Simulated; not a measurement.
Cs2CdCl4: the effect of functional

Crystal: Cs2CdCl4.

```
CELL_PARAMETERS angstrom
-2.63000 2.63000 8.44000
2.63000 -2.63000 8.44000
2.63000 2.63000 -8.44000
ATOMIC_POSITIONS crystal
Cs 0.64300 0.64300 0.00000
Cs 0.35700 0.35700 0.00000
Cd 0.00000 0.00000 0.00000
Cl 0.00000 0.50000 0.50000
Cl 0.50000 0.00000 0.50000
Cl 0.85100 0.85100 0.00000
Cl 0.14900 0.14900 0.00000
```

Alike in all runs:

| Quantity | Value |
| --- | --- |
| Program | unnamed code |
| Task | band structure |
| Potentials or basis | all-electron LAPW, scalar-relativistic |
| Cutoff | 238 eV (chosen from the basis error) |
| Basis error allowed | 0.002 eV/atom |
| k mesh | 7 × 7 × 7 |
| Occupations | fermi-dirac, width 0.05 eV |
| Spin | no spin polarisation |

```csv
functional,gap on the mesh (eV),pressure (GPa),largest force (eV/Å)
LDA,3.18,-1.5,0.22
PBEsol,3.36,0.0,0.37
r2SCAN,?,?,?
```

**Question.** What does the run with functional r2SCAN give?

**Answer.** gap on the mesh 4.14 eV; pressure 1.0 GPa; largest force 0.52 eV/Å.

Caveats: spin-orbit coupling is left out, which moves the levels of the heavy elements; the mesh misses the band edges, which the band path finds closer together.

Runs at the PBE level aren't shown here.

Wall times with 7 atoms in the input: LDA band structure, 56 s; PBEsol band structure, 57 s; r2SCAN band structure, 58 s. They ran on 4 threads of Arm Neoverse V2. Launch command: `dft run input.yaml --threads 4 --pin off --max-ram 12288MiB --backend cpu --events-out ev --progress --plain --runs-dir out`. This isn't a like-for-like benchmark. The hosts were shared, and the program was a development build.
